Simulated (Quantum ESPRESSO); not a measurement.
Input of a Quantum ESPRESSO 7.5 run:

The input pw.in:

```
&CONTROL
  calculation = 'scf'
  prefix = 'pwscf'
  outdir = './tmp'
  pseudo_dir = './pseudo'
  tprnfor = .true.
  tstress = .true.
  disk_io = 'nowf'
/
&SYSTEM
  ibrav = 0
  nat = 2
  ntyp = 2
  ecutwfc = 88
  nbnd = 14
  occupations = 'smearing'
  smearing = 'fd'
  degauss = 0.00367493
/
&ELECTRONS
  conv_thr = 4d-10
  electron_maxstep = 120
  mixing_beta = 0.5
/
ATOMIC_SPECIES
Ba   137.3270 Ba_ONCV_PBE-1.2.upf
O     15.9990 O_ONCV_PBE-1.2.upf
CELL_PARAMETERS angstrom
   0.0000000000    2.7500000000    2.7500000000
   2.7500000000    0.0000000000    2.7500000000
   2.7500000000    2.7500000000    0.0000000000
ATOMIC_POSITIONS crystal
Ba     0.0000000000    0.0000000000    0.0000000000
O      0.5000000000    0.5000000000    0.5000000000
K_POINTS automatic
6 6 6 0 0 0
```

Potentials or basis: SG15 PBE 1.2.

Run with:

```sh
$ OMP_NUM_THREADS=1 mpirun -n 4 pw.x -nk 4 -in pw.in > pw.out
```

Estimate the pressure.

2.9 GPa.

Estimate the band gap on the k mesh.

1.98 eV, direct.

Caveat: spin-orbit coupling is left out, which moves the levels of the heavy elements. A k mesh can miss the band edges.

A run of the PBE single point behind this (2 atoms in its input) took 6.2 s on 4 MPI ranks of Arm Neoverse V2. The host was shared with other jobs, which can slow a run.
